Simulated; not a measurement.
**MoRh: what symmetry allows forces and stress to be**

```
CELL_PARAMETERS angstrom
4.51625 -0.17663 0.00000
-0.10940 2.65112 0.00000
0.00000 0.00000 4.69798
ATOMIC_POSITIONS crystal
Mo 0.75000 0.00000 0.15733
Mo 0.25000 0.00000 0.84267
Rh 0.75000 0.50000 0.68467
Rh 0.25000 0.50000 0.31533
```

All numbers below come from an electronic-structure code, DFT PBE, scalar-relativistic, plane waves, PAW.

Plane waves to 420 eV, a k mesh through Γ of 10×16×10 on the computed 4-atom cell and Gaussian smearing (0.10 eV); no spin polarisation.

This distorted cell has space group P2/c, with 4 operations.

Task: Without a calculation: in which directions can each atom feel a force?

Result: A force must be left unchanged by every operation that keeps its atom in place, so it lies in the space that those operations leave fixed. Atoms that the group maps onto each other feel forces of one size.
```json
{"atom": "Mo1", "site symmetry": "2", "operations at the site": "2", "equivalent to atom": "1", "allowed force (Cartesian)": "along (0.00, 0.00, 1.00)"}
{"atom": "Mo2", "site symmetry": "2", "operations at the site": "2", "equivalent to atom": "1", "allowed force (Cartesian)": "along (0.00, 0.00, 1.00)"}
{"atom": "Rh3", "site symmetry": "2", "operations at the site": "2", "equivalent to atom": "3", "allowed force (Cartesian)": "along (0.00, 0.00, 1.00)"}
{"atom": "Rh4", "site symmetry": "2", "operations at the site": "2", "equivalent to atom": "3", "allowed force (Cartesian)": "along (0.00, 0.00, 1.00)"}
```

That leaves 2 independent force components of 12. A relaxation in this cell that keeps the symmetry moves the atoms in these directions alone.

Task: And the stress tensor?

Result: It must be invariant under the point group, which leaves 4 independent components: yz, xz vanish.

Task: Do the computed values obey this?

Result: Yes. Forces (eV/Å):
```
Mo1  0.000  0.000  1.532
Mo2  0.000  0.000 -1.532
Rh3  0.000  0.000 -1.542
Rh4  0.000  0.000  1.542
```

Stress (GPa, compression positive, xx yy zz yz xz xy): 4.27 27.53 23.89 0.00 0.00 11.20. The program imposes the same operations on density, forces and stress, so this confirms the analysis and is no independent test of the calculation.

The PBE single point behind this (4 atoms in its input) took 45 s on one thread (processor not recorded). The program was a development build.
